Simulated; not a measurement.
EuZn2Sb2:

```
Eu Sb Zn
1.0
     4.51087    0.00000    0.00000
    -2.25543    3.90652    0.00000
     0.00000    0.00000    7.52255
Eu Sb Zn
1 2 2
Direct
  0.00000 0.00000 0.00000
  0.33333 0.66667 0.26743
  0.66667 0.33333 0.73257
  0.33333 0.66667 0.63850
  0.66667 0.33333 0.36150
```

The cell is a database's computed one.

| Property | Result |
| --- | --- |
| Program | unnamed code |
| Task | relaxation of cell and atoms |
| Functional | PBE |
| Dispersion | D3(BJ) |
| Potentials or basis | built-in PAW |
| Cutoff | 420 eV (not typed: the program's choice for these potentials) |
| k mesh | 7 × 7 × 4 |
| Occupations | fermi-dirac, width 0.05 eV |
| Spin | collinear spin, ferromagnetic start |
| Starting moments | [7.0, 0.0, 0.0, 0.0, 0.0] μB |

At the start: volume 26.51 Å³/atom.

Where does the relaxation end?

It ends after 6 steps and the volume is 25.41 Å³/atom (-4.2 %); space group P-3m1 (No. 164, to 0.05 Å); moment 6.94 μB per cell.

Step by step:
```
step  energy change (eV)  largest force (eV/Å)  volume (Å³)
   1              0.0000                0.1576       132.56
   2             -0.0414                0.1349       126.03
   3             -0.0469                0.0531       127.00
   4             -0.0478                0.0138       127.20
   5             -0.0480                0.0047       127.03
   6             -0.0458                0.0043       127.03
```

Final structure:
```
Eu Sb Zn
1.0
     4.49485    0.00000    0.00000
    -2.24742    3.89265    0.00000
     0.00000    0.00000    7.26022
Eu Sb Zn
1 2 2
Cartesian
  0.0000 0.0000 0.0000
  0.0000 2.5951 1.8973
  2.2474 1.2976 5.3629
  0.0000 2.5951 4.6560
  2.2474 1.2976 2.6042
```

Caveat: the plane-wave basis is chosen anew once the cell has moved, so the energies of steps on either side of that aren't comparable; a cell with one magnetic atom can't hold antiferromagnetic order, which such compounds often take; without U or exact exchange the f levels are misplaced, which can close gaps and shift moments and volumes; pairwise dispersion overbinds metals, which lowers pressure and volume.

Timing: the PBE+D3(BJ) cell relaxation behind this (5 atoms in its input) needed 53 s on 2 threads of Intel Xeon 6975P-C (Granite Rapids), with a peak memory of 0.69 GiB. Launch command: `dft run input.yaml --threads 2 --pin off --max-ram 5632MiB --backend cpu --events-out ev --progress --plain --runs-dir out`. The host was shared, and the program was a development build.
